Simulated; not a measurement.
**ZnPt: frozen-core PAW against all-electron methods**

```yaml
crystal:
  lattice:
    - [2.92017, 0.00000, 0.00000]
    - [0.00000, 2.92017, 0.00000]
    - [0.00000, 0.00000, 3.57884]
  atoms:
    - { symbol: Zn, position: [0.50000, 0.50000, 0.50000] }
    - { symbol: Pt, position: [0.00000, 0.00000, 0.00000] }
```

Atoms are numbered in the order listed.

The conventional cell has a = 2.920 Å, b = 2.920 Å, c = 3.579 Å, α = 90.00°, β = 90.00°, γ = 90.00°. Zn (atom 1) has 8 Pt at 2.73 Å and 4 Zn at 2.92 Å as nearest neighbours. Pt (atom 2) is surrounded by 8 Zn at 2.73 Å and 4 Pt at 2.92 Å.

The cell is COD entry 1522602, as deposited and not checked against the literature; nothing was relaxed. The listed cell was then made from it by scaling, straining or moving an atom.

Spin–orbit coupling is left out, though it moves levels of the heavy atoms by tenths of an eV or more.

Methods: DFT, PBE, PAW with the program's default frozen-core files, scalar-relativistic; DFT, PBE, all-electron PAW with datasets made for the crystal, scalar-relativistic; DFT, PBE, all-electron LAPW, scalar-relativistic.

For PAW: a Γ-centred 14×14×12 k mesh, Fermi–Dirac smearing of 0.03 eV, cutoff 420 eV, no spin polarisation. The crystal-made all-electron datasets (AE datasets) take a cutoff of 260 eV at this cell. LAPW targets a basis error of 0.25 meV/atom. The runs share mesh, smearing and spin set-up. Plane-wave (PAW) pressures include the program's estimate of the Pulay term.

Stress and pressure are positive in compression.

The change that made this cell: volume scaled by 1.06.

Spin–orbit coupling is left out, which moves gradients at and beside heavy atoms by some per cent and at worst by a factor of two.

In a metal, gradients converge slowly with the k mesh: the values move by tens of per cent from one mesh to another, at times in sign, so only the comparison on one mesh counts.

| quantity | PAW | AE datasets | LAPW |
| --- | --- | --- | --- |
| pressure (GPa) | -6.95 | -6.93 | -6.94 |
| stress xx (GPa) | -7.13 | -7.11 | -7.12 |
| stress zz (GPa) | -6.61 | -6.57 | -6.57 |
| field gradient Vzz at Zn1 (10²¹ V/m²) | -2.17 | -2.19 | – |
| field gradient Vzz at Pt2 (10²¹ V/m²) | ? | ? | – |

(1) Fill in "AE datasets" for the row "field gradient Vzz at Pt2 (10²¹ V/m²)".

(2) What belongs in the row "field gradient Vzz at Pt2 (10²¹ V/m²)", column "PAW"?

Results:

(1) 14.61.

(2) 14.25.

Cost: 3 timed runs behind this (inputs of 2 atoms) took 6.6 to 71 s of wall time each, on one thread (processor not recorded). The program was a development build.
